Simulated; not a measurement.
# Calculated gradients around a point defect for LiF with Sn replacing Li

Defect: Sn replacing Li, cell charge +1, 54 atoms; a supercell of LiF (rock salt type, Fm-3m) built from a structure deposited in the COD, with the ions relaxed around the defect (PBE).

Space group Fm-3m (No. 225); a = 12.0840 Å.

| site | Wyckoff | site symmetry | x | y | z |
| --- | --- | --- | --- | --- | --- |
| Sn | 4a | m-3m | 0.0000 | 0.0000 | 0.0000 |
| Li2 | 48h | m.m2 | 0.1745 | 0.1745 | 0.0000 |
| Li5 | 32f | .3m | 0.3338 | 0.1662 | 0.1662 |
| Li15 | 24e | 4m.m | 0.5000 | 0.5000 | 0.3394 |
| F28 | 32f | .3m | 0.1660 | 0.1660 | 0.1660 |
| F30 | 24e | 4m.m | 0.5000 | 0.5000 | 0.1864 |
| F32 | 48i | m.m2 | 0.5000 | 0.3335 | 0.3335 |
| F41 | 4b | m-3m | 0.5000 | 0.5000 | 0.5000 |

One atom of each set is listed; the run and its k-mesh use a cell of 54 atoms with edges of 8.54, 8.54, 8.54 Å.

Level of theory: DFT, PBE, plane waves and PAW, scalar-relativistic, 420 eV cutoff, Γ-centred 3×3×3 k-points, Fermi–Dirac smearing 0.01 eV, cell charge +1.

Conventions: |V_zz| ≥ |V_yy| ≥ |V_xx|, η = (V_xx − V_yy)/V_zz, C_Q = eQV_zz/h.

Moments used: Q(7Li) = -40.10 mb. A dash for C_Q marks nuclei without such a moment.

(1) List the sites by distance from the defect with their parameters.

Answers

(1) The run is not spin-polarised.

```tsv
site	atoms alike	distance (Å)	V_zz (10²¹ V/m²)	η	C_Q (MHz)
Sn	1	0.00	0.00	–	–
F30	6	2.25	1.23	0.00	–
Li2	12	2.98	0.11	0.31	-0.102
F28	8	3.47	0.15	0.00	–
Li15	6	4.10	-0.031	0.00	0.030
F32	12	4.50	-1.25	0.57	–
Li5	8	4.93	-0.006	0.00	0.006
F41	1	6.04	0.00	–	–
```

In the pure host every site is cubic and has no gradient, so all of these come from the defect and its images; values under about 0.05 can also be noise of the relaxation.

The impurity has 6 F at 2.25 Å. Its isomer shift, from the density at the nucleus and a line fitted to measured compounds (rms miss 0.12 mm/s), is 4.47 mm/s against SnO₂, with ΔE_Q = 0.00 mm/s.

The defect repeats with the cell of 54 atoms, so it feels its images. F32, Li5 and F41 lie about as near to a second image as to the first, so V_zz and η there (zeros too) aren't those beside a lone defect. The relaxation keeps the site symmetry m-3m of the start, so the impurity can't leave its site; a start off the site could end lower. A uniform background compensates the cell's charge. Without spin–orbit coupling (the program notes it for Sn) the gradients can shift by some per cent, and by up to a factor of two, as the program warns. With these PAW files V_zz is typically within 2 to 3 % of all-electron values, but misses above 10 % occur on Li. The cell keeps the host's lattice, and with the defect in it the PBE pressure is 10 GPa (in a charged cell this depends on the convention for the mean potential).

The run behind this (54 atoms in its input) took 2.5 min of wall time on one thread of Arm Neoverse V1. Launch command: `dft run input.yaml --threads 1 --pin off --max-ram 3072MiB --backend cpu --events-out ev --progress --plain --runs-dir out`. The machine was shared, and the program was a development build.
